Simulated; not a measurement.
Y on a Ga site in GaN

Theory: DFT PBE, scalar-relativistic, plane waves, PAW. Run with 420 eV cutoff, 2×2×2 k-mesh, Gaussian smearing of 0.01 eV, collinear spin in charge +1, -1 alone.

Host crystal, relaxed:

```cif
data_structure
_symmetry_space_group_name_H-M 'P 1'
_symmetry_Int_Tables_number 1
_cell_length_a 3.2163
_cell_length_b 3.2163
_cell_length_c 3.2163
_cell_angle_alpha 60.000
_cell_angle_beta 60.000
_cell_angle_gamma 60.000
_cell_volume 23.53
loop_
_atom_site_label
_atom_site_type_symbol
_atom_site_fract_x
_atom_site_fract_y
_atom_site_fract_z
_atom_site_occupancy
Ga1 Ga 0.00000 0.00000 0.00000 1
N1 N 0.75000 0.75000 0.75000 1
```

Supercell of 32 atoms, rows in host cell vectors: -1 -1 3; -1 -1 -1; 3 -1 -1. Atoms relax at the host's cell, keeping the symmetry that the supercell leaves at the site. The cell is small, so energies carry finite-size errors of tenths of an eV. The host's Kohn–Sham gap is 1.54 eV. Atoms are taken from and returned to the elements' standard states. Charged cells are corrected for image charges with the computed static dielectric tensor (mean 11.0) and aligned with the host's potential at far atoms (alignment terms reach 0.52 eV; the program doubts the alignment in some charges, where it is up to 0.52 eV). No band-filling term is added, and the Fermi level counts from the host's valence band top.

Starting moments were lost in some runs.

Defect: Y on a Ga site at (0.000, 0.000, 0.000) of the host cell.

(1) What is the formation energy of the neutral defect?

(2) Does the neutral defect carry a moment, and how do its surroundings relax?

(3) Charges +1, 0, -1 were computed. Which is stable where in the gap?

## Answers

(1) -0.77 eV.

(2) The neutral run had no spin polarisation, so a moment wasn't tested. The nearest neighbours before are 4 N at 1.97 Å; after relaxation the atoms near the site are 4 N at 2.18 Å; the largest move is 0.21 Å.

(3) Among the charges computed the stable one is 0 at the valence band top and stays so across the gap. In charge +1, -1 the extra carrier would gain by moving to a band edge of the host, so it isn't bound in the gap. In charge +1, -1 the cell has partly filled bands: a level of the defect may be part filled, the carrier may sit in the host's bands, or levels may cross between the k points, so transitions that involve it are doubtful. Levels between neighbouring charges: (+1/0) -0.36 eV, (0/-1) 2.97 eV.

Time and hardware: 7 of the runs behind this (inputs of 2 to 32 atoms) took 4 to 39 s of wall time each (median 20 s), on 1 to 4 threads of Arm Neoverse N1 or Arm Neoverse V1 (where recorded). Among them: PBE single point, 8 s on 4 threads; PBE relaxation (3 runs), 20 to 39 s each on 4 threads. Launch command of the longest: `dft run input.yaml --threads 4 --pin off --max-ram 8192MiB --backend cpu --events-out ev --progress --plain --runs-dir out`. This isn't a like-for-like benchmark. Some machines were shared, so the times are rough. The program was a development build.
